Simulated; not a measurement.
# GdS: energy of spin spirals

Aim: the energy of flat spin spirals in GdS along Γ to X, by the generalised Bloch theorem, without spin-orbit coupling. Methods of the runs shown: PAW.

Program: an electronic-structure code. Level of theory: DFT, PBE, PAW with the program's default frozen-core files, scalar-relativistic. These are calculated values, not measurements.

## Step 1: The system as given

The structure is cubic, space group Fm-3m (No. 225). The conventional cell has a = 5.591 Å, b = 5.591 Å, c = 5.591 Å, α = 90.00°, β = 90.00°, γ = 90.00°. Around Gd (site symmetry m-3m) lie 6 S at 2.80 Å. Around S (site symmetry m-3m) lie 6 Gd at 2.80 Å.

As a file:

```
CELL_PARAMETERS angstrom
0.00000 2.79560 2.79560
2.79560 0.00000 2.79560
2.79560 2.79560 0.00000
ATOMIC_POSITIONS crystal
Gd 0.00000 0.00000 0.00000
S 0.50000 0.50000 0.50000
```

Atoms are numbered in the order of the input: Gd1, S2.

## Step 2: Free moments from the typed start, PAW

Contents of input.yaml:

```yaml
crystal:
  lattice:
    - [0.0, 2.7955983963, 2.7955983963]
    - [2.7955983963, 0.0, 2.7955983963]
    - [2.7955983963, 2.7955983963, 0.0]
  atoms:
    - { symbol: Gd, position: [0.0, 0.0, 0.0], spin: 7.0 }
    - { symbol: S, position: [0.5, 0.5, 0.5] }
magnetization:
  spin_polarized: true
kpoints:
  mp_grid: { grid: [12, 12, 12] }
scf:
  occupations: { method: fermi_dirac, width: 0.05 }
hamiltonian:
  xc: pbe
  pseudopotentials: { kind: paw }
output:
  forces: true
  stress: true
  eigenvalues: true
```

Started as:

```bash
> dft run input.yaml --threads 2 --pin off --max-ram 5120MiB --backend cpu --events-out ev --progress --plain --runs-dir out
```

The log of the run (excerpt; [...] marks lines left out):

```text
[...]
Pseudopotentials: kind: paw
Pseudopotential: Gd, paw, valence charge 18, recommended cutoff 420 eV (normal)
Pseudopotential: S, paw, valence charge 6, recommended cutoff 420 eV (normal)
Functional definition: PBE
[...]
Crystal: 2 atoms, lattice volume = 43.697 Å³
Basis set: ecut = 420 eV, 869 PW (Γ), exchange–correlation on 54×54×54 points (8 copies of the dense FFT grid, shifted against one another)
Bands: 20, of which v1, the nominal top of the filled ones, is band 12 counted from 1 (11 counted from 0)
Symmetry: 48 space group operations
Space group: Fm-3m (ITA 225), of the structure as read, at distance tolerance 3.5e-5 Å
Magnetic group: BNS 225.116 (UNI 1618), of the structure as read, at distance tolerance 3.5e-5 Å
k-points: 72 of 1728
[...]
Starting moments: Σ|m| = 7 μB on 1 of 2 sites
[...]
SCF iter   1: F=—  HF=-10238.556870 eV  |F-HF|=—  |Δ(HF+E_count)|=         —  Δρ=2.39e-2 (↑2.39e-2 ↓1.56e-2)  dr2=6.03e-1  dr2_m=6.04e-2  M=6.706 μB ∫|m|=6.795 μB  β_m=0.30  ethr=2.51e-3  ⟨swp⟩=1.0  Hψ=18333  notcnv=0
[...]
spin=Collinear: Kerker preconditioning applied to the charge; magnetization (m = ρ↑ − ρ↓) channel mixes plain (no charge-response kernel on spin).
[...]
SCF iter  10: F=-10238.457709 eV  HF=-10238.457709 eV  |F-HF|=1.06e-9  |Δ(HF+E_count)|=   9.44e-9  Δρ=9.85e-7 (↑9.85e-7 ↓8.24e-7)  dr2=8.91e-10  dr2_m=5.45e-11  M=6.803 μB ∫|m|=6.881 μB  ethr=4.46e-11  ⟨swp⟩=3.2  Hψ=10248  notcnv=0
[...]
the search or the solves at the SCF's close seem to have found levels that the self-consistency loop had missed (the run counts 1). By its estimate they hold under 1e-12 electrons; where the run keeps them, the occupations were computed again with them
SCF converged after 10 iterations
Magnetization: 6.8026 μB (15.4013 up, 8.5987 down)
Absolute magnetization: 6.8813 μB (∫|ρ↑−ρ↓|, with the PAW one-centre terms)
Spin contamination: 0.0807 ħ² per cell (⟨S²⟩ above its minimum at these occupations)
Per-site moments (μB) at R_I (Å): [(6.76671191670171, 1.1531843384737501), (-0.0296046321605067, 1.1531843384737501)]
Free energy (F): -10238.457709 eV
[...]
E sigma→0 (E₀):  -10238.450271 eV
Entropy (-TS):   -0.014876 eV (-7.438 meV/atom)
Fermi energy:    13.649037 eV
[...]
--- Forces (eV/Å), atoms counted from 1 ---
  atom   1  Gd    -0.00000000     0.00000000    -0.00000000
  atom   2  S      0.00000000    -0.00000000     0.00000000
[...]
--- Stress (GPa, compression-positive) ---
        0.932889      -0.000000       0.000000
       -0.000000       0.932889      -0.000000
        0.000000       0.000000       0.932889
  P = ⅓ Tr σ = 0.9329 GPa (9.329 kbar)
--- Band table (eV; the first three rows and the last of 144) ---
  k-point 0 ↑: bands = ["-31.6599", "-9.0668", "-9.0668", "-9.0668", "-1.0870", "8.7125", "8.7125", "8.7125", "9.1126", "9.1782", "9.1782", "9.1782", "11.0159", "11.0159", "11.0159", "13.6206", "13.6206", "13.6206", "14.4837", "14.4837"]
[...]
```

Wall time 5.3 s (2 threads of Arm Neoverse V2, shared host); peak memory 0.44 GiB.

Result: total moment 6.80 μB; site moments Gd1 6.77, S2 -0.03 μB; pressure 0.93 GPa; no gap.

## Step 3: Spiral at q = 0, PAW

Contents of input.yaml:

```yaml
crystal:
  lattice:
    - [0.0, 2.7955983963, 2.7955983963]
    - [2.7955983963, 0.0, 2.7955983963]
    - [2.7955983963, 2.7955983963, 0.0]
  atoms:
    - { symbol: Gd, position: [0.0, 0.0, 0.0], spin: 6.8, spin_axis: [1.0, 0.0, 0.0] }
    - { symbol: S, position: [0.5, 0.5, 0.5] }
magnetization:
  noncollinear: true
  spin_spiral: { q: [0.0, 0.0, 0.0] }
kpoints:
  mp_grid: { grid: [12, 12, 12] }
scf:
  occupations: { method: fermi_dirac, width: 0.05 }
hamiltonian:
  xc: pbe
  pseudopotentials: { kind: paw }
output:
  eigenvalues: false
```

Started as:

```bash
> dft run input.yaml --threads 2 --pin off --max-ram 5120MiB --backend cpu --events-out ev --progress --plain --runs-dir out
```

The log of the run (excerpt; [...] marks lines left out):

```text
settings of this run that can trade accuracy for cost: output.eigenvalues: false. Do not mix this run's numbers with those of runs without the same settings; the input reference describes each key
band count auto-derived: 38, from the close of a first SCF at 32 (N_el = 24.0; filled up to band 24; 32 by the electrons, moments and atoms)
[...]
[... 4 set-up lines as earlier in the session ...]
[...]
Crystal: 2 atoms, lattice volume = 43.697 Å³
Basis set: ecut = 420 eV, 869 PW (Γ)
Bands: 32, of which v1, the nominal top of the filled ones, is band 24 counted from 1 (23 counted from 0)
[... 1 set-up line as earlier in the session ...]
k-points: 72 of 1728
[...]
SCF iter   2: F=-10238.457721 eV  HF=-10238.457721 eV  |F-HF|=8.68e-9  |Δ(HF+E_count)|=  3.82e-10  Δρ=5.36e-6  dr2=1.88e-8  dr2_m=9.57e-10  ethr=1.12e-10  |M|=6.80e0 ∫|m|=6.88e0 μB  |m|>n=0.0e0 m-floor=0.0e0 τ_xc=4.0e-9 mc-row=0.0e0  ⟨swp⟩=3.3  Hψ=6526  notcnv=0
[...]
SCF converged after 21 iterations (19 of them on 32 bands)
Magnetization: |M| = 6.8025 μB,  M = (+6.8025, +0.0000, +0.0000) μB
Absolute magnetization: 6.8812 μB (∫|m|, with the PAW one-centre terms)
  site 0: m = (+6.7667, +0.0000, +0.0000) μB, |m| = 6.7667 μB  (R = 1.15 Å)
  site 1: m = (-0.0296, +0.0000, +0.0000) μB, |m| = 0.0296 μB  (R = 1.15 Å)
Free energy (F): -10238.457721 eV
[...]
E sigma→0 (E₀):  -10238.450284 eV
Entropy (-TS):   -0.014874 eV (-7.437 meV/atom)
Fermi energy:    13.649117 eV
[...]
settings of this run that can trade accuracy for cost: output.eigenvalues: false. Do not mix this run's numbers with those of runs without the same settings; the input reference describes each key
```

Run time: 39 s. Hardware: 2 threads of Arm Neoverse V2, shared host; peak memory 0.49 GiB.

Read from it: moment of the cell in the turning frame 6.80 μB; moments (x, y, z) Gd1 (6.77, 0.00, 0.00) μB.

## Step 4: Spiral at 0.167 of the way from Γ to X, PAW

input.yaml: that of step 3 with these lines changed.

```diff
@@ -10,5 +10,5 @@
   noncollinear: true
-  spin_spiral: { q: [0.0, 0.0, 0.0] }
+  spin_spiral: { q: [0.0833333333, 0.0, 0.0833333333] }
 kpoints:
-  mp_grid: { grid: [12, 12, 12] }
+  mp_grid: { grid: [12, 12, 12], shift: [0.5, 0.0, 0.5] }
 scf:
```

Started as:

```bash
> dft run input.yaml --threads 2 --pin off --max-ram 5120MiB --backend cpu --events-out ev --progress --plain --runs-dir out
```

The log of the run (excerpt; [...] marks lines left out):

```text
settings of this run that can trade accuracy for cost: output.eigenvalues: false. Do not mix this run's numbers with those of runs without the same settings; the input reference describes each key
band count auto-derived: 38, from the close of a first SCF at 32 (N_el = 24.0; filled up to band 24; 32 by the electrons, moments and atoms)
[...]
[... 4 set-up lines as earlier in the session ...]
[...]
Crystal: 2 atoms, lattice volume = 43.697 Å³
Basis set: ecut = 420 eV, 869 PW (Γ)
Bands: 32, of which v1, the nominal top of the filled ones, is band 24 counted from 1 (23 counted from 0)
Symmetry: 8 space group operations
k-points: 159 of 1728
[...]
SCF iter   2: F=-10238.459873 eV  HF=-10238.459873 eV  |F-HF|=1.27e-11  |Δ(HF+E_count)|=   3.33e-8  Δρ=2.40e-6  dr2=2.42e-9  dr2_m=2.79e-10  ethr=3.76e-11  |M|=6.80e0 ∫|m|=6.89e0 μB  |m|>n=0.0e0 m-floor=0.0e0 τ_xc=1.8e-3 mc-row=0.0e0  ⟨swp⟩=3.9  Hψ=16358  notcnv=0
[...]
SCF converged after 17 iterations (15 of them on 32 bands)
Magnetization: |M| = 6.8006 μB,  M = (+6.8006, +0.0000, +0.0000) μB
Absolute magnetization: 6.8924 μB (∫|m|, with the PAW one-centre terms)
  site 0: m = (+6.7707, +0.0000, +0.0000) μB, |m| = 6.7707 μB  (R = 1.15 Å)
  site 1: m = (-0.0284, +0.0000, +0.0000) μB, |m| = 0.0284 μB  (R = 1.15 Å)
Free energy (F): -10238.459873 eV
[...]
E sigma→0 (E₀):  -10238.453076 eV
Entropy (-TS):   -0.013593 eV (-6.797 meV/atom)
Fermi energy:    13.647412 eV
[...]
settings of this run that can trade accuracy for cost: output.eigenvalues: false. Do not mix this run's numbers with those of runs without the same settings; the input reference describes each key
```

Run time: 73 s. Hardware: 2 threads of Arm Neoverse V2, shared host; peak memory 0.69 GiB.

In short: moment of the cell in the turning frame 6.80 μB; moments (x, y, z) Gd1 (6.77, 0.00, 0.00) μB.

## Step 5: Spiral at 0.333 of the way from Γ to X, PAW

input.yaml: that of step 4 with these lines changed.

```diff
@@ -10,5 +10,5 @@
   noncollinear: true
-  spin_spiral: { q: [0.0833333333, 0.0, 0.0833333333] }
+  spin_spiral: { q: [0.1666666667, 0.0, 0.1666666667] }
 kpoints:
-  mp_grid: { grid: [12, 12, 12], shift: [0.5, 0.0, 0.5] }
+  mp_grid: { grid: [12, 12, 12] }
 scf:
```

Started as:

```bash
> dft run input.yaml --threads 2 --pin off --max-ram 5120MiB --backend cpu --events-out ev --progress --plain --runs-dir out
```

The log of the run (excerpt; [...] marks lines left out):

```text
settings of this run that can trade accuracy for cost: output.eigenvalues: false. Do not mix this run's numbers with those of runs without the same settings; the input reference describes each key
band count auto-derived: 38, from the close of a first SCF at 32 (N_el = 24.0; filled up to band 24; 32 by the electrons, moments and atoms)
[...]
[... 4 set-up lines as earlier in the session ...]
[...]
Crystal: 2 atoms, lattice volume = 43.697 Å³
Basis set: ecut = 420 eV, 869 PW (Γ)
Bands: 32, of which v1, the nominal top of the filled ones, is band 24 counted from 1 (23 counted from 0)
[... 1 set-up line as earlier in the session ...]
k-points: 163 of 1728
[...]
SCF iter   2: F=-10238.461784 eV  HF=-10238.461784 eV  |F-HF|=3.40e-10  |Δ(HF+E_count)|=   6.54e-8  Δρ=2.49e-6  dr2=2.56e-9  dr2_m=2.78e-10  ethr=3.84e-11  |M|=6.80e0 ∫|m|=6.92e0 μB  |m|>n=0.0e0 m-floor=0.0e0 τ_xc=3.0e-3 mc-row=0.0e0  ⟨swp⟩=5.0  Hψ=20608  notcnv=0
[...]
SCF converged after 17 iterations (15 of them on 32 bands)
Magnetization: |M| = 6.7981 μB,  M = (+6.7981, -0.0000, +0.0000) μB
Absolute magnetization: 6.9171 μB (∫|m|, with the PAW one-centre terms)
  site 0: m = (+6.7817, -0.0000, +0.0000) μB, |m| = 6.7817 μB  (R = 1.15 Å)
  site 1: m = (-0.0240, +0.0000, +0.0000) μB, |m| = 0.0240 μB  (R = 1.15 Å)
Free energy (F): -10238.461784 eV
[...]
E sigma→0 (E₀):  -10238.454952 eV
Entropy (-TS):   -0.013664 eV (-6.832 meV/atom)
Fermi energy:    13.656756 eV
[...]
settings of this run that can trade accuracy for cost: output.eigenvalues: false. Do not mix this run's numbers with those of runs without the same settings; the input reference describes each key
```

Wall time 81 s (2 threads of Arm Neoverse V2, shared host); peak memory 0.71 GiB.

Result: moment of the cell in the turning frame 6.80 μB; moments (x, y, z) Gd1 (6.78, 0.00, 0.00) μB.

[end of part 1 of 2]
